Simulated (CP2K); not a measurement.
# MnO2 under changes of volume

One of the cells (10.839 Å³/atom); the others are scaled copies at fixed shape and fractional positions:

```
Mn O
1.0
     2.85658    0.00000    0.00000
    -1.42829    2.47387    0.00000
     0.00000    0.00000    4.60137
Mn O
1 2
Cartesian
  0.0000 0.0000 2.3007
  0.0000 1.6492 3.2499
  1.4283 0.8246 1.3515
```

Measurements of this composition are mostly on another form, of space group No. 136.

```yaml
Program: CP2K 2026.2
Functional: PBEsol
Potentials_or_basis: GTH_POTENTIALS Mn GTH-PBE-q15; POTENTIAL_UZH O GTH-PBE-q6; TZVP-MOLOPT-SR-GTH, TZVP-MOLOPT-PBE-GTH basis
Density_cutoff: 8163 eV
k_mesh: 11 × 11 × 6
Occupations: fermi-dirac, width 0.05 eV
Spin: collinear spin, ferromagnetic start
Starting_moments: "[4.0, 0.0, 0.0] μB"
```

```csv
volume (Å³/atom),energy over the lowest point (meV/atom),pressure (GPa),largest force (eV/Å)
10.189,24.35,13.6,1.041
10.405,9.67,8.2,0.685
10.622,?,?,?
10.839,0.00,-0.8,0.058
11.056,3.63,-4.5,0.218
11.273,12.10,-7.9,0.472
11.489,24.89,-10.9,0.706
```

Task: What does the run at 10.622 Å³/atom give?

Result: Energy over the lowest point 1.80 meV/atom; pressure 3.5 GPa; largest force 0.358 eV/Å.

Worked out: A Birch-Murnaghan fit of order 3 (a polynomial in V^(-2/3)) to the other rows has its minimum at 10.80 Å³/atom with B0 = V·E''(V) = 204 GPa and B' = 4.7 at fixed shape and positions, which overstates the stiffness. It gives 1.78 meV/atom at 10.622 Å³/atom, against the run's 1.80, and -dE/dV = 3.5 GPa, against 3.5.

Energies are extrapolated to zero smearing.

Caveats: the potentials were made for another functional, which shifts forces and pressure; the basis of atomic orbitals isn't converged, which shifts pressures, moduli and gaps; a cell with one magnetic atom can't hold antiferromagnetic order, which such compounds often take.

Cost: 7 timed runs behind this (PBEsol single point; inputs of 3 atoms) took 72 s to 9.6 min of wall time each (median 77 s), on one thread of Arm Neoverse V2. Launch command: `OMP_NUM_THREADS=1 cp2k.psmp -i mno2_eos.inp -o mno2_eos.out`. The hosts were shared, so the times are rough.
